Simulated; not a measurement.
**Density of states of LaZn2**

Space group Imma (No. 74). a = 4.677 Å, b = 7.615 Å, c = 7.749 Å, α = 90.00°, β = 90.00°, γ = 90.00°
| atom | site | symmetry | x | y | z |
| --- | --- | --- | --- | --- | --- |
| La | 4e | mm2 | 0.0000 | 0.2500 | 0.5440 |
| Zn | 8h | m.. | 0.0000 | 0.0570 | 0.1640 |

The runs use the primitive cell with vectors (-2.338, 3.808, 3.874), (2.338, -3.808, 3.874), (2.338, 3.808, -3.874) Å, to which the k mesh refers.

Symmetry: Imma, No. 74, orthorhombic system. Conventional cell: a = 4.677 Å, b = 7.615 Å, c = 7.749 Å, α = 90.00°, β = 90.00°, γ = 90.00°. Around La (site symmetry mm2) lie 12 Zn at 3.20 to 3.43 Å. Around Zn (site symmetry m) lie 4 Zn at 2.69 to 2.94 Å.

The cell is COD entry 1537766, as deposited and not checked against the literature; nothing was relaxed.

Spin–orbit coupling is left out, though it moves levels of the heavy atoms by tenths of an eV or more.

The calculation used an electronic-structure code, DFT, PBE, all-electron LAPW, scalar-relativistic.

Settings: a Γ-centred 7×9×9 k mesh, Fermi–Dirac smearing of 0.05 eV, basis error target 0.5 meV/atom, no spin polarisation; this mesh doesn't keep the crystal's whole symmetry, which leaves small spurious terms.

States per eV and cell, averaged over 0.6 eV, from -7.6 to 1.2 eV, with energies (bin centres) from the Fermi level; empty bins are left out. The partial columns, the largest 3 alone, are projections on Löwdin-orthogonalised atomic shells (those that the program's projection atoms carry: the occupied ones and, for some elements, an empty d or f shell; other empty shells have no column), summed over atoms of an element. Weights on diffuse s and p shells depend on that basis and aren't pure angular character.

```tsv
E (eV)	total	Zn 3d	La 5d	Zn 4s
-7.4	14.49	14.07	0.12	0.21
-6.8	51.12	49.96	0.32	0.54
-6.2	2.10	1.49	0.02	0.35
-5.6	1.20	0.14	0.08	0.68
-5.0	1.49	0.13	0.20	0.88
-4.4	3.03	0.23	0.79	1.73
-3.8	1.52	0.07	0.46	0.80
-3.2	1.36	0.04	0.50	0.67
-2.6	1.55	0.04	0.58	0.71
-2.0	1.56	0.02	0.61	0.40
-1.4	1.85	0.02	0.79	0.27
-0.8	4.79	0.05	2.57	0.28
-0.2	4.91	0.04	2.90	0.20
0.4	5.18	0.05	3.28	0.18
1.0	4.23	0.04	2.20	0.16
```

Task: Which of the resolved shells contributes most within 0.3 eV of the Fermi level?

Result: La 5d, with 58 % of all states there; La 4f follows with 7 %.

Task: Where is the centre of the filled Zn 3d states between -14 eV and the top of the filled states?

Result: -6.85 eV from the Fermi level.

Cost: the run behind this (6 atoms in its input) took 8.5 min of wall time on 2 threads (processor not recorded). The program was a development build.
